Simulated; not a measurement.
**ZnSiH12O6F6: a single-point run**

The task is a single point on ZnSiH12O6F6 that gives the gradients at the nuclei.

Computed with an electronic-structure code (DFT, PBE, plane-wave PAW, default files, scalar-relativistic, unless a step's input says otherwise).

### Step 1. The starting structure

Symmetry: R-3, No. 148, trigonal system. Conventional cell: a = 9.563 Å, b = 9.563 Å, c = 9.841 Å, α = 90.00°, β = 90.00°, γ = 120.00°. Zn (site symmetry -3) is surrounded by 6 O at 2.11 Å. Si (site symmetry -3) is surrounded by 6 F at 1.72 Å. H (site symmetry 1) is surrounded by 1 O at 0.98 Å. Around O (site symmetry 1) lie 2 H at 0.98 Å. F (site symmetry 1) is surrounded by 1 Si at 1.72 Å and 2 H at 1.78 to 1.79 Å.

Structure file:

```cif
data_structure
_symmetry_space_group_name_H-M 'R-3:H'
_symmetry_Int_Tables_number 148
_cell_length_a 9.5633
_cell_length_b 9.5633
_cell_length_c 9.8410
_cell_angle_alpha 90.000
_cell_angle_beta 90.000
_cell_angle_gamma 120.000
_cell_volume 779.45
loop_
_atom_site_label
_atom_site_type_symbol
_atom_site_symmetry_multiplicity
_atom_site_Wyckoff_symbol
_atom_site_fract_x
_atom_site_fract_y
_atom_site_fract_z
_atom_site_occupancy
Zn1 Zn 3 a 0.00000 0.00000 0.00000 1
Si1 Si 3 b 0.00000 0.00000 0.50000 1
H1 H 18 f 0.82127 0.83457 0.77935 1
H2 H 18 f 0.87555 0.62996 0.44159 1
O1 O 18 f 0.84639 0.51673 0.45563 1
F1 F 18 f 0.83921 0.87279 0.60086 1
```

### Step 2. The run

input.yaml

```yaml
crystal:
  lattice:
    - [4.7816630143, 2.7606944285, 3.2803180896]
    - [-4.7816630143, 2.7606944285, 3.2803180896]
    - [0.0, -5.521388857, 3.2803180896]
  atoms:
    - { symbol: Zn, position: [0.0, 0.0, 0.0] }
    - { symbol: Si, position: [0.5, 0.5, 0.5] }
    - { symbol: H, position: [0.600612, 0.792652, 0.944772] }
    - { symbol: H, position: [0.317138, 0.196004, 0.811629] }
    - { symbol: H, position: [0.188371, 0.682862, 0.803996] }
    - { symbol: H, position: [0.944772, 0.600612, 0.792652] }
    - { symbol: H, position: [0.803996, 0.188371, 0.682862] }
    - { symbol: H, position: [0.792652, 0.944772, 0.600612] }
    - { symbol: H, position: [0.207348, 0.055228, 0.399388] }
    - { symbol: H, position: [0.196004, 0.811629, 0.317138] }
    - { symbol: H, position: [0.055228, 0.399388, 0.207348] }
    - { symbol: H, position: [0.811629, 0.317138, 0.196004] }
    - { symbol: H, position: [0.682862, 0.803996, 0.188371] }
    - { symbol: H, position: [0.399388, 0.207348, 0.055228] }
    - { symbol: O, position: [0.302013, 0.125968, 0.938895] }
    - { symbol: O, position: [0.061105, 0.697987, 0.874032] }
    - { symbol: O, position: [0.874032, 0.061105, 0.697987] }
    - { symbol: O, position: [0.125968, 0.938895, 0.302013] }
    - { symbol: O, position: [0.938895, 0.302013, 0.125968] }
    - { symbol: O, position: [0.697987, 0.874032, 0.061105] }
    - { symbol: F, position: [0.44007, 0.634438, 0.728072] }
    - { symbol: F, position: [0.728072, 0.44007, 0.634438] }
    - { symbol: F, position: [0.365562, 0.271928, 0.55993] }
    - { symbol: F, position: [0.634438, 0.728072, 0.44007] }
    - { symbol: F, position: [0.271928, 0.55993, 0.365562] }
    - { symbol: F, position: [0.55993, 0.365562, 0.271928] }
kpoints:
  mp_grid: { grid: [4, 4, 4] }
scf:
  occupations: { method: fermi_dirac, width: 0.02 }
  max_iter: 75
hamiltonian:
  xc: pbe
  pseudopotentials: { kind: paw }
output:
  forces: true
  stress: true
  populations: true
  efg:
    quadrupole_moments_barn: { Zn: 0.122, H: 0.00285783, O: -0.02558 }
    contact_densities: true
magnetization:
  spin_polarized: true
  initial_magnetization: 15
```

On the command line:

```sh
> dft run input.yaml --threads 1 --pin off --max-ram 2560MiB --backend cpu --events-out ev --progress --plain --runs-dir out
```

**Question.** How will this run end, and is anything wrong with its input?

This run ends as converged, with warnings (seeded moment not kept). Its log warns: «the starting moments were not kept: the SCF closed with an absolute magnetisation of 6.8e-6 μB, where they sum to 15 μB in size (26 sites) ...»

In the input, magnetization.spin_polarized is true; magnetization.initial_magnetization is 15. What could go wrong: unrealistic starting moment. The run ends with a total moment of 0.00 μB. It still converged here, which does not make the setting sound.

The test: delete magnetization.spin_polarized and magnetization.initial_magnetization (the default then holds).

Timing: of two timed runs behind this (inputs of 26 atoms), the shorter took 36 s of wall time and the longer 1.8 min, on one thread of Arm Neoverse V1. The hosts were shared, and the program was a development build.
